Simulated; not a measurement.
Runs of the program on LiPb. It takes space group R-3m (No. 166, trigonal). Conventional cell: a = 4.987 Å, b = 4.987 Å, c = 6.188 Å, α = 90.00°, β = 90.00°, γ = 120.00°. Around Pb (site symmetry -3m) lie 8 Li at 3.06 to 3.09 Å. Li (site symmetry -3m) is surrounded by 8 Pb at 3.06 to 3.09 Å.

```tsv
task	level	spin	cell	k mesh	points for each segment of the path	gap on the mesh (eV)	pressure (GPa)	relaxed volume (Å³/atom)
relaxation of cell and atoms	BLYP	off	relaxed	8 × 8 × 8	-	none	0.0	24.23
relaxation of cell and atoms	BLYP+D4	off	relaxed	8 × 8 × 8	-	none	0.0	22.35
band structure	PBEsol	SOC, no magnetisation	as given	6 × 6 × 6	14	none	-1.0	-
band structure	PBEsol	off	as given	6 × 6 × 6	14	none	(b)	-
relaxation of cell and atoms	BLYP+D3(BJ)	off	relaxed	8 × 8 × 8	-	none	0.0	20.59
relaxation of cell and atoms	PBEsol	off	relaxed	6 × 6 × 6	-	none	0.0	(a)
```

Alike in all rows: potentials or basis built-in PAW; cutoff (eV) 420; smearing fermi-dirac 0.05 eV.

**Question.** Estimate the missing entries.

**Answer.** (a) 21.52; (b) -1.1.

Caveats: the PAW data sets come from PBE, with cores solved anew for the run's functional, which leaves a small shift of forces and pressure; the plane-wave basis is chosen anew once the cell has moved, so the energies of steps on either side of that aren't comparable (some runs); pairwise dispersion overbinds metals, which lowers pressure and volume (some runs); spin-orbit coupling is left out, which moves the levels of the heavy elements (some runs).

A k mesh can miss the band edges, and rows without SOC leave out spin-orbit coupling on Pb.

A gap of «none» marks a metal or a gap under the smearing width.

Wall times with 2 atoms in the input: PBEsol band structure, 1.9 s; PBEsol cell relaxation, 3.9 s; BLYP+D4 cell relaxation, 7.2 s; BLYP cell relaxation, 9.7 s; BLYP+D3(BJ) cell relaxation, 9.8 s; PBEsol band structure with spin-orbit coupling, 17 s. They ran on 2 threads of Arm Neoverse V1. Launch command: `dft run input.yaml --threads 2 --pin off --max-ram 5632MiB --backend cpu --events-out ev --progress --plain --runs-dir out`. Each time covers all that its run computed. The hosts were shared, and the program was a development build.
